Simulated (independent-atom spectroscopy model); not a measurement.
K₃Cu₂O₄: X-ray fluorescence

Material: K₃Cu₂O₄, density 3.456 g/cm³ (from a DFT-relaxed cell). Simulated primary fluorescence of a thick homogeneous sample (Sherman equation, xraylib cascade cross sections); no secondary enhancement or detector response. Only a fixed set of main lines is modelled (Kα, Kβ; from Sc Lℓ, Lη, Lα, Lβ1-4,6,15, Lγ1-3; from Gd Mα and Mβ, which are rough), and Siegbahn partners within 80 eV are merged at their weighted mean. Lines under 1 keV or 0.3 % are left out.

Conditions: 59.54 keV photons, incidence 30°, take-off 60° from the surface.

```
energy (keV)  assignment  relative intensity  depth (μm)
       3.313     K Kα1,2                 1.9         7.5
       8.041    Cu Kα1,2               100.0          31
       8.905    Cu Kβ1,3                17.6          41
```

The depth is the 1/e sampling depth of each line in this geometry.

Q: How do the shares of the listed intensity compare with the atomic fractions?

A: Cu: 98.4 % of the intensity, 22.2 % of the atoms; K: 1.6 % of the intensity, 33.3 % of the atoms. Excitation, fluorescence yield and absorption in the matrix differ from line to line. No peak is listed for O (not excited, outside the range or under the cut).
